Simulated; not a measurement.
MgH12Cl2O6: gradients before and after relaxing the atoms

Start: an entry of the Crystallography Open Database (COD).

Space group C2/m (No. 12); a = 9.8607, b = 7.1071, c = 6.0737 Å, β = 93.76°.

```
site  Wyckoff  site symmetry       x       y       z
  Mg       2a            2/m  0.0000  0.0000  0.0000
  H2       4i              m  0.2372  0.0000  0.2583
  H4       4i              m  0.2693  0.0000  0.0083
  H6       8j              1  0.5209  0.7997  0.2784
 H10       8j              1  0.3839  0.6984  0.3151
  Cl       4i              m  0.3176  0.0000  0.6122
 O16       4i              m  0.2019  0.0000  0.1095
 O18       8j              1  0.4571  0.7067  0.2233
```

One atom of each set is listed; the run and its k-mesh use a cell of 21 atoms with edges of 6.08, 6.08, 6.07 Å.

The numbers come from a DFT calculation (PBE, plane waves and PAW, scalar-relativistic, 420 eV cutoff, Γ-centred 4×4×4 k-points, Fermi–Dirac smearing 0.02 eV).

The largest force at the start is 2.5 eV/Å. Relaxing the ions at fixed cell moves them by 0.070 Å at most (atom 2, H) and 0.046 Å rms. End positions:

Mg (0.0000, 0.0000, 0.0000)
H2 (0.2441, 0.0000, 0.2619)
H4 (0.2753, 0.0000, 0.0084)
H6 (0.5246, 0.8032, 0.2841)
H10 (0.3840, 0.7018, 0.3221)
Cl (0.3163, 0.0000, 0.6118)
O16 (0.2027, 0.0000, 0.1100)
O18 (0.4573, 0.7115, 0.2222)

| site | moved (Å) | first shell before | first shell after | V_zz before (10²¹ V/m²) | η before |
| --- | --- | --- | --- | --- | --- |
| Mg | 0.000 | 6 O at 2.06 Å | 6 O at 2.07–2.08 Å | 0.16 | 0.07 |
| H2 | 0.070 | 1 O at 0.95 Å | 1 O at 0.98 Å | 4.68 | 0.12 |
| H4 | 0.059 | 1 O at 0.93 Å | 1 O at 0.98 Å | 5.30 | 0.11 |
| H6 | 0.055 | 1 O at 0.96 Å | 1 O at 0.99 Å | 4.31 | 0.12 |
| H10 | 0.049 | 1 O at 0.94 Å | 1 O at 0.98 Å | 4.99 | 0.10 |
| Cl | 0.013 | 6 H at 2.21–2.50 Å | 6 H at 2.16–2.49 Å | 2.10 | 0.00 |
| O16 | 0.008 | 2 H at 0.93–0.95 Å, 1 Mg at 2.06 Å | 2 H at 0.98 Å, 1 Mg at 2.07 Å | -14.99 | 0.84 |
| O18 | 0.035 | 2 H at 0.94–0.96 Å, 1 Mg at 2.06 Å | 2 H at 0.98–0.99 Å, 1 Mg at 2.08 Å | -14.67 | 0.80 |

Question: What are V_zz and η after the relaxation?

Answer: 

```
site  V_zz after  η after  change of V_zz
  Mg        0.25     0.06           +0.09
  H2        3.54     0.14           -1.14
  H4        3.95     0.13           -1.35
  H6        3.44     0.13           -0.87
 H10        3.92     0.11           -1.07
  Cl        2.13     0.19           +0.03
 O16      -15.80     0.69           -0.81
 O18      -15.06     0.74           -0.39
```

The largest change of V_zz is on H4, from 5.30 to 3.95. In per cent, |V_zz| changes by -25 to -20 on H, +2 on Cl, +3 to +5 on O (all sites that start above 0.5). Where |V_zz| stays above 0.1, η moves most on Cl, from 0.00 to 0.19. The bonds to hydrogen get longer (H–O from 0.95 to 0.98 Å), and the gradient at hydrogen falls steeply with it.

The lattice is static: at room temperature water may turn and average the couplings of its hydrogen.

Of two timed runs behind this (inputs of 21 atoms), the shorter took 22 s of wall time and the longer 78 s, on one thread of Intel Xeon Platinum 8488C (Sapphire Rapids). Launch command: `dft run input.yaml --threads 1 --pin off --max-ram 2560MiB --backend cpu --events-out ev --progress --plain --runs-dir out`. The hosts were shared, and the program was a development build.
